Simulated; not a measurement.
# CuO (Cccm): single point with PBEsol

Aim: the single point of CuO with PBEsol.

Everything below comes from runs of the program. Logs are shortened: lines on timing, memory, paths and dates and some standing lists are left out, and cuts for length are marked.

## 1. The crystal as given

It takes space group Cccm (No. 66, orthorhombic). Conventional cell: a = 3.982 Å, b = 4.307 Å, c = 5.156 Å, α = 90.00°, β = 90.00°, γ = 90.00°. Cu (site symmetry 2/m) is surrounded by 4 O at 1.95 Å. O (site symmetry 222) is surrounded by 4 Cu at 1.95 Å.

Measurements of this composition are mostly on another form, of space group No. 15.

## 2. Single point, PBEsol

The input, input.yaml:

```yaml
crystal:
  lattice:
    - [1.990968, -2.15355, 0.0]
    - [1.990968, 2.15355, 0.0]
    - [0.0, 0.0, 5.155928]
  atoms:
    - { symbol: Cu, position: [0.5, 0.0, 0.0] }
    - { symbol: Cu, position: [0.0, 0.5, 0.5] }
    - { symbol: O, position: [0.5, 0.5, 0.25] }
    - { symbol: O, position: [0.5, 0.5, 0.75] }
kpoints:
  mp_grid: { grid: [5, 5, 3] }
scf:
  occupations: { method: fermi_dirac, width: 0.03 }
hamiltonian:
  xc: pbesol
  pseudopotentials: { kind: all_electron, lapw: { basis_error: 0.002 } }
output:
  forces: true
  stress: true
  eigenvalues: true
```

Potentials or basis: all-electron LAPW, scalar-relativistic.

The run is started by

```
dft run input.yaml --threads 2 --pin off --max-ram 8192MiB --backend cpu --events-out ev --progress --plain --runs-dir out
```

What it wrote:

```text
Warning: RAYON_NUM_THREADS=2 ignored (pool sized by the plan → 2); use --threads N
LAPW: plane waves up to 10.317 Å⁻¹, error target 2.0e-3 eV per atom; small_component_spin mean_spin; O in spheres of 0.874 Å, 8 of its electrons in bands, Dirac shells []; Cu in spheres of 1.078 Å, 19 of its electrons in bands, Dirac shells [] (how accurate: hamiltonian.pseudopotentials.lapw.basis_error, Limitations)
Engine: dft, x86_64-unknown-linux-gnu
Pseudopotentials: kind: all_electron
Pseudopotential: Cu, LAPW, valence charge 19, lapw/all_electron/scalar/gaussian/Cu, Koelling and Harmon's equation, gaussian nucleus
Pseudopotential: O, LAPW, valence charge 8, lapw/all_electron/scalar/gaussian/O, Koelling and Harmon's equation, gaussian nucleus
Functional definition: PBEsol
  exchange = pbesol_x
  correlation = pbesol_c
Crystal: 4 atoms, lattice volume = 44.214 Å³
Basis set: ecut = 405.52305353285465 eV, 817 PW (Γ), exchange–correlation at level 2
Bands: 33, of which v1, the nominal top of the filled ones, is band 27 counted from 1 (26 counted from 0)
Symmetry: 8 space group operations
Space group: Cccm (ITA 66), of the structure as read, at distance tolerance 3.5e-5 Å
k-points: 18 of 75
Non-local potential: Cu, projectors of the file, none
Non-local potential: O, projectors of the file, none
Initial density: superposition of atomic densities (chi_scale 0.1, normalization cell, long waves kept (reshape's long-wave potential 0.00 eV rms))
Initial wavefunctions: plane waves of lowest kinetic energy (no species holds an atomic orbital)
Functional: x = pbesol(κ = 0.804, μ = 0.12345679012345678), c = pbesol(β = 0.046)
iter 1 solved again at ethr=2.17e-2 eV; its pass at ethr=1.00e-1 eV (dr2=1.17e1 eV) is discarded
SCF iter   1: F=—  HF=-94082.838956 eV  |F-HF|=—  |Δ(HF+E_count)|=         —  Δρ=1.55e-1  dr2=1.17e1  ethr=2.17e-2  ⟨swp⟩=2.0  Hψ=3837  notcnv=0
preconditioner: auto → LDOS  [metal: Δε(μ)=0.048 eV  Ē_g=11.685 eV  σ=0.030 eV  W_gap=0.38  n_scr=16 (ndim 8)  ℏωp=32.6 eV  f_vac=0.013  D(μ)=3.32/eV (n_scr^D=38)  β→1.0]
SCF iter   2: F=—  HF=-94077.901629 eV  |F-HF|=—  |Δ(HF+E_count)|=    4.94e0  Δρ=6.40e-2  dr2=2.19e0  ethr=2.17e-2  ⟨swp⟩=2.1  Hψ=1783  notcnv=0
SCF iter   3: F=—  HF=-94077.661642 eV  |F-HF|=—  |Δ(HF+E_count)|=   2.40e-1  Δρ=3.48e-2  dr2=5.15e-1  ethr=4.05e-3  ⟨swp⟩=2.6  Hψ=1835  notcnv=0
iter 4 solved again at ethr=3.00e-5 eV; its pass at ethr=9.54e-4 eV (dr2=1.62e-2 eV) is discarded
SCF iter   4: F=—  HF=-94076.679640 eV  |F-HF|=—  |Δ(HF+E_count)|=   9.82e-1  Δρ=7.74e-3  dr2=1.61e-2  ethr=3.00e-5  ⟨swp⟩=2.0  Hψ=3125  notcnv=0
SCF iter   5: F=—  HF=-94076.688739 eV  |F-HF|=—  |Δ(HF+E_count)|=         —  Δρ=1.85e-3  dr2=1.02e-3  ethr=2.99e-5  ⟨swp⟩=2.0  Hψ=1818  notcnv=0
the basis was enlarged: its passes take 496.8 KiB over the memory plan, 2 of 2 planned eigensolver slots
SCF iter   6: F=—  HF=-94076.689088 eV  |F-HF|=—  |Δ(HF+E_count)|=   3.49e-4  Δρ=1.59e-4  dr2=7.34e-6  ethr=1.88e-6  ⟨swp⟩=2.0  Hψ=1716  notcnv=0
SCF iter   7: F=—  HF=-94076.689083 eV  |F-HF|=—  |Δ(HF+E_count)|=   4.15e-6  Δρ=4.93e-5  dr2=8.62e-7  ethr=1.36e-8  ⟨swp⟩=2.6  Hψ=1731  notcnv=0
SCF iter   8: F=-94076.689084 eV  HF=-94076.689084 eV  |F-HF|=1.85e-8  |Δ(HF+E_count)|=   2.24e-7  Δρ=5.89e-6  dr2=9.42e-9  ethr=1.60e-9  ⟨swp⟩=2.0  Hψ=1716  notcnv=0
SCF 1 converged in 8 iterations: F = -94076.689084 eV  dr2 = 9.42e-9
SCF converged after 8 iterations
Free energy (F): -94076.689084 eV
Harris-Foulkes:  -94076.689084 eV  (|F-HF|=1.85e-8)
Internal energy: -94076.681295 eV  (E = F + TS)
E sigma→0 (E₀):  -94076.685189 eV
Entropy (-TS):   -0.007788 eV (-1.947 meV/atom)
Fermi energy:    10.747191 eV
--- Per-component energies (eV) ---
  E_band       = -2910.480403
  E_kinetic    = 95600.021938
  E_xc         = -4053.900332
  E_electrostatic = -185622.802902  (all electrons and nuclei)
  E_smearing   = -0.007788  (= −TS)
  E_closure    = 0.000000  (closes the sum)
  E_atoms      = -94055.158867  (free atoms, spherical and without spin; not in F)
  Σ components = -94076.689084   (vs F -94076.689084, Δ=0.00e0)
  Basis errors (estimates in eV, not in F): energy 8.6e-4 per atom: plane waves 7.9e-4 (4.7e-4 summed), levels above the bands 3.1e-156, relativity 1.1e-7, radial functions 7.6e-5, core shells 5.9e-9; eigenvalues (radial functions only) 1.4e-5; not estimated: angular momenta, meshes, grids; target (lapw.basis_error) 2.0e-3; muffin-tin radii O 0.874 Å, Cu 1.078 Å
--- Forces (eV/Å), atoms counted from 1 ---
  atom   1  Cu     0.00000000     0.00000000     0.00000000
  atom   2  Cu     0.00000000    -0.00000000     0.00000000
  atom   3  O      0.00000000     0.00000000    -0.00000000
  atom   4  O      0.00000000    -0.00000000     0.00000000
  max |Σ_I F_I| component: 3.94e-31 eV/Å
--- Stress (GPa, compression-positive) ---
       -4.787005      -0.000000       0.000000
       -0.000000      -6.620244      -0.000000
        0.000000      -0.000000      -7.345470
  P = ⅓ Tr σ = -6.2509 GPa (-62.509 kbar)
--- Band table (eV; the first three rows and the last of 18) ---
  k-point 0: bands = ["-494.3203", "-494.3203", "-101.7144", "-101.7141", "-59.3646", "-59.3644", "-59.3223", "-59.3165", "-59.0317", "-59.0313", "-9.0999", "-7.7639", "2.4411", "5.1387", "5.2985", "6.9322", "7.1986", "7.2127", "7.3862", "7.6856", "8.1155", "8.2642", "8.3151", "8.3311", "8.3908", "8.7900", "11.2557", "11.4444", "12.0006", "16.6236", "17.8781", "23.8141", "25.0077"]
  k-point 1: bands = ["-494.3203", "-494.3203", "-101.7144", "-101.7142", "-59.3646", "-59.3644", "-59.3208", "-59.3179", "-59.0316", "-59.0314", "-8.8130", "-8.1538", "3.4782", "5.2033", "5.2874", "5.8346", "6.8761", "6.8802", "7.1670", "7.3678", "8.3130", "8.3377", "8.3694", "8.5612", "8.8830", "8.9547", "10.8905", "11.0164", "13.1838", "14.9684", "20.4087", "23.7723", "24.1624"]
  k-point 2: bands = ["-494.3203", "-494.3203", "-101.7142", "-101.7140", "-59.3687", "-59.3643", "-59.3213", "-59.3167", "-59.0348", "-59.0312", "-8.9002", "-7.7046", "2.7887", "5.0402", "5.3289", "5.3545", "6.9091", "7.3102", "7.5369", "7.8329", "8.0129", "8.2564", "8.2875", "8.6536", "8.6900", "8.8519", "10.8929", "11.2937", "13.1265", "16.8340", "17.9203", "21.4862", "23.7247"]
  k-point 17: bands = ["-494.3203", "-494.3203", "-101.7133", "-101.7132", "-59.3754", "-59.3742", "-59.3179", "-59.3171", "-59.0399", "-59.0391", "-7.9307", "-7.6489", "4.2685", "4.6249", "4.7174", "5.2187", "5.4694", "5.8665", "7.7115", "8.0496", "8.2859", "8.3661", "8.5297", "8.5552", "9.0920", "9.1981", "9.7668", "10.8065", "14.1704", "15.7213", "20.6392", "20.8009", "22.0110"]
```

Run time: 2.4 s. Hardware: 2 threads of AMD EPYC 9R45 (Zen 5), shared host; peak memory 0.38 GiB.

What came out:

```
Free energy            : -94076.6891 eV
Pressure               : -6.3 GPa
Band gap on the k mesh : none (metal or under the smearing width)
```

Stress tensor (GPa, compression positive):
```
-4.79  0.00  0.00
 0.00 -6.62  0.00
 0.00  0.00 -7.35
```

Levels at points of the mesh, in eV from the Fermi level:
```tsv
k point	band 23	band 24	band 25	band 26	band 27	band 28	band 29	band 30	band 31	band 32
(0.00, 0.00, 0.00)	-2.43	-2.42	-2.36	-1.96	0.51	0.70	1.25	5.88	7.13	13.07
```

Caveat: the k mesh is coarse (spacing up to 0.43 Å⁻¹), so the values aren't converged; the k mesh is thin for a metal, which can move the energy by tens of meV per atom; the run has no spin polarisation; semilocal functionals often make such compounds metallic where correlation or magnetic order opens a gap, which also shifts bond lengths.
